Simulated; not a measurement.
Compressing CsS: a fit and a missing row

CsS, Immm, a = 5.260 Å, b = 7.398 Å, c = 9.059 Å. The structure is a COD entry; whether it is the stable form wasn't checked. The program: PBE, PAW, 420 eV, Γ-centred 6×6×6 mesh on 4 atoms, Gaussian smearing 0.02 eV; no spin polarisation. Shape and atoms are relaxed at each volume; pressure is positive in compression.

| V (Å³/atom) | P (GPa) |
| --- | --- |
| 38.778 | ? |
| 40.100 | 1.39 |
| 41.422 | 0.86 |
| 42.744 | 0.39 |
| 44.066 | 0.00 |
| 45.388 | -0.32 |
| 46.710 | -0.58 |
| 48.473 | -0.85 |

Task: Take V0 = 44.066 Å³/atom, fit the third-order Birch–Murnaghan form to the other rows, and predict the missing pressure.

Result: With the Eulerian strain f = ½[(V0/V)^(2/3) − 1] and y = P/[3f(1 + 2f)^(5/2)], the form is the line y = B0 + 1.5 B0 (B0′ − 4) f. Rows (f, y): 0.03245, 12.20; 0.02106, 12.28; 0.01026, 12.04; -0.00976, 11.48; -0.01905, 11.18; -0.03078, 10.79. Means f = 0.0006967, y = 11.662; Σ(Δf)² = 0.003004, ΣΔfΔy = 0.07215; the slope is their ratio. y = 11.64 + 24.01 f GPa, so B0 = 11.6 GPa and B0′ = 4 + 2 × (24.01)/(3 × 11.64) = 5.38. At V = 38.778, f = 0.04448, y = 12.708 and P = 2.10 GPa. The run gave 1.98 GPa, so the fit is 0.12 GPa too high, 4.2 % of the span of the series, against an rms of 0.01 GPa on the fitted rows. The row lies outside the fitted range. The points of y bend away from a line: a fourth-order term fitted to them gives P = 2.03 GPa at this row's volume (the line 2.10, the run 1.98).

Wall times with 4 atoms in the input, where recorded: PBE fixed-volume relaxation (7 runs), 38 to 51 s each; PBE cell relaxation, 71 s. They ran on one thread (processor not recorded). Each time covers all that its run computed. The program was a development build.
